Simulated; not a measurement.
The calculation used DFT, r2SCAN, PAW with the program's default frozen-core files, scalar-relativistic.

Each compound is held at the geometry listed; prototypes and MP cells needn't be known phases (conventional cell, sites, settings):

KF: Fm-3m, a = 5.31 Å, b = 5.31 Å, c = 5.31 Å, α = 90.00°, β = 90.00°, γ = 90.00°; K 4a (0.000 0.000 0.000), F 4b (0.500 0.000 0.000); MP-relaxed cell mp-463; 9×9×9 k mesh, smearing 0.02 eV, no spin
AgF: Fm-3m, a = 4.92 Å, b = 4.92 Å, c = 4.92 Å, α = 90.00°, β = 90.00°, γ = 90.00°; Ag 4a (0.000 0.000 0.000), F 4b (0.500 0.000 0.000); MP-relaxed cell mp-7592; 13×13×13 k mesh, smearing 0.05 eV, no spin
LaF3: I4/mmm, a = 3.88 Å, b = 3.88 Å, c = 6.67 Å, α = 90.00°, β = 90.00°, γ = 90.00°; La 2a (0.000 0.000 0.000), F 4d (0.000 0.500 0.250), F 2b (0.500 0.500 0.000); MP-relaxed cell mp-323; 10×10×10 k mesh, smearing 0.02 eV, no spin

Semilocal functionals give too small gaps and can close them; gaps under 0.4 eV may also close off the mesh.

Spin–orbit coupling is left out, though it moves levels of the heavy atoms by tenths of an eV or more.

The table gives the Bader charge on F.

```json
{"compound": "KF (Fm-3m)", "charge": "?", "gap": "6.94 eV"}
{"compound": "AgF (Fm-3m)", "charge": "?", "gap": "none"}
{"compound": "LaF3 (I4/mmm, site b)", "charge": "-0.81 e", "gap": "5.70 eV"}
{"compound": "LaF3 (I4/mmm, site d)", "charge": "-0.80 e", "gap": "5.70 eV"}
```

**Question.** Give the missing entry: row "KF (Fm-3m)", column "charge".

**Answer.** -0.87 e.

**Question.** Give the missing entry: row "AgF (Fm-3m)", column "charge".

**Answer.** -0.75 e.

Run times: 3 timed runs behind this (inputs of 2 to 4 atoms) took 12 to 49 s of wall time each, on one thread of Intel Xeon Platinum 8259CL (Skylake/Cascade Lake), where recorded. Launch command of the longest: `dft run input.yaml --threads 1 --pin off --max-ram 4096MiB --backend cpu --events-out ev --progress --plain --runs-dir out`. Some hosts were shared, so the times are rough. The program was a development build.
